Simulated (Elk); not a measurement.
Compton profiles of CdSe (F-43m)

```
Cd Se
1.0
     0.00000    3.07027    3.07027
     3.07027    0.00000    3.07027
     3.07027    3.07027    0.00000
Cd Se
1 1
Cartesian
  0.0000 0.0000 0.0000
  4.6054 4.6054 4.6054
```

The conventional cell has a = 6.141 Å, b = 6.141 Å, c = 6.141 Å, α = 90.00°, β = 90.00°, γ = 90.00°. Around Cd (atom 1) lie 4 Se at 2.66 Å. Se (atom 2) is surrounded by 4 Cd at 2.66 Å.

Unless marked otherwise, the numbers come from PBEsol, all-electron APW+lo in Elk 11.2.3 with local patches, scalar-relativistic. k mesh 8×8×8, Fermi-Dirac smearing of 0.027 eV, RKmax 7.5. Cell and positions are as listed in the database, not relaxed. The structure is one entry of a database and needn't be the stable phase.

The momentum density of the 34 electrons in bands (cores left out) is summed up to 8 bohr⁻¹ and integrated over planes: J(p) = ∬ ρ(p) d²p⊥, in electrons a cell per bohr⁻¹, impulse approximation, no correlation correction.

Task: What are the directional profiles (Cartesian directions)?

Result: 

```tsv
p (bohr⁻¹)	J[100]	J[110]	J[111]
0.00	10.260	10.130	10.224
0.25	9.890	9.822	9.745
0.50	8.476	8.495	8.588
0.75	6.602	6.808	6.714
1.00	5.242	5.161	5.217
1.25	4.426	4.420	4.421
1.50	3.784	3.802	3.777
1.75	3.219	3.194	3.209
2.00	2.707	2.706	2.699
2.25	2.254	2.258	2.241
2.50	1.860	1.853	1.851
2.75	1.530	1.531	1.531
3.00	1.256	1.263	1.266
3.25	1.035	1.031	1.043
3.50	0.861	0.860	0.861
3.75	0.720	0.723	0.714
4.00	0.603	0.602	0.599
```

Task: How many electrons have |p| along the first direction under 4 bohr⁻¹, and how large is the anisotropy?

Result: Twice the area under J[100] is 29.65 (the cutoff trims the planes, and the coarse grid in p adds an error of a per cent or so) of 34; the rest lies at higher momentum, in the tails that orthogonality to the cores and any tightly bound shells give, or beyond the cutoff. Against J[100], the largest difference is J[110] − J[100] near p = 0.75, 0.206, or 2.0 % of J(0).

Limits of these numbers: this read-out of Elk was held against a second program or published values on a few crystals only; momentum cutoff trims the tails of tight shells.

The Elk run behind this (2 atoms in its input, one SCF iteration) needed 95 s of wall time on one thread of Arm Neoverse V2. Launch command: `OMP_NUM_THREADS=1 elk`. The host was shared with other jobs, which can slow a run.
